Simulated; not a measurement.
FeSi$_{2}$: relaxed-ion elastic tensor

Theory: DFT PBE, scalar-relativistic, plane waves, PAW. Cutoff 420 eV, 18×18×10 k-points (Γ-centred), Fermi-Dirac smearing of 0.15 eV. No spin polarisation.

The cell, relaxed at this level:
```
Fe Si
1.0
     2.70681    0.00000    0.00000
     0.00000    2.70681    0.00000
     0.00000    0.00000    5.13658
Fe Si
1 2
Direct
  0.00000 0.00000 0.00000
  0.50000 0.50000 0.27204
  0.50000 0.50000 0.72796
```

It was relaxed at this level from a cell as deposited in COD. In a metal, frequencies and elastic constants depend on the k mesh and the smearing, soft modes and shear constants most.

Problem. Give the relaxed-ion elastic constants (GPa, Voigt order xx yy zz yz xz xy, on the Cartesian axes of the cell above).

Solution.
C11 = 320.3, C12 = 82.3, C13 = 95.6, C22 = 320.3, C23 = 95.6, C33 = 449.8, C44 = 115.2, C55 = 115.2, C66 = 117.8 GPa; the others vanish.

Problem. Is the crystal stable against homogeneous strain?

Solution. Yes: the least eigenvalue of the tensor is 115.2 GPa.

Problem. And the moduli of a polycrystal (Hill averages)?

Solution. B = 179 GPa, G = 123 GPa, E = 301 GPa, ν = 0.22.

The PBE elastic-constant run behind this (3 atoms in its input) took 13 min on one thread of Intel Xeon Platinum 8259CL (Skylake/Cascade Lake), with a peak memory of 0.88 GiB. Launch command: `dft run input.yaml --threads 1 --pin off --max-ram 2560MiB --backend cpu --events-out ev --progress --plain --runs-dir out`. The host was shared, and the program was a development build.
